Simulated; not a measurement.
Input of a run:

File input.yaml:

```yaml
crystal:
  lattice:
    - [0.0, 3.231, 3.231]
    - [3.231, 0.0, 3.231]
    - [3.231, 3.231, 0.0]
  atoms:
    - { symbol: Pb, position: [0.0, 0.0, 0.0] }
    - { symbol: Te, position: [0.5, 0.5, 0.5] }
kpoints:
  mp_grid: { grid: [7, 7, 7] }
scf:
  occupations: { method: fermi_dirac, width: 0.05 }
hamiltonian:
  xc: pbesol
  pseudopotentials: { kind: all_electron, lapw: { basis_error: 0.001 } }
output:
  forces: true
  stress: true
relax:
  f_tol: 0.02
  max_steps: 60
  cell: { p_target: 10 }
```

Potentials or basis: all-electron LAPW, scalar-relativistic.

Run with:

```sh
$ dft run input.yaml --threads 1 --pin off --max-ram 3072MiB --backend cpu --events-out ev --progress --plain --runs-dir out
```

Task: Predict the relaxed volume.

Result: 28.57 Å³/atom.

Task: Estimate the space group after relaxing (to 0.05 Å).

Result: Fm-3m (No. 225).

Task: What does it give for the relaxed cell?

Result: a = 4.323 Å, b = 4.323 Å, c = 4.323 Å, α = 60.00°, β = 60.00°, γ = 60.00°.

Step by step:
| step | energy change (eV) | largest force (eV/Å) | volume (Å³) |
| --- | --- | --- | --- |
| 1 | 0.0000 | 0.0000 | 67.46 |
| 2 | 0.2076 | 0.0000 | 58.07 |
| 3 | 0.2775 | 0.0000 | 56.89 |
| 4 | 0.2614 | 0.0000 | 57.14 |
| 5 | 0.2614 | 0.0000 | 57.14 |

Caveat: the volume moved by over 15 %; this odd mesh misses L, where the gap lies, so gap, dielectric constants and Born charges aren't listed. Spin-orbit coupling is left out, which matters for the levels of Pb, Te.

Time and hardware: the PBEsol cell relaxation behind this (2 atoms in its input) needed 13 s of wall time on one thread of Intel Xeon 6975P-C (Granite Rapids), with a peak memory of 0.34 GiB. The host was shared with other jobs. The program was a development build.
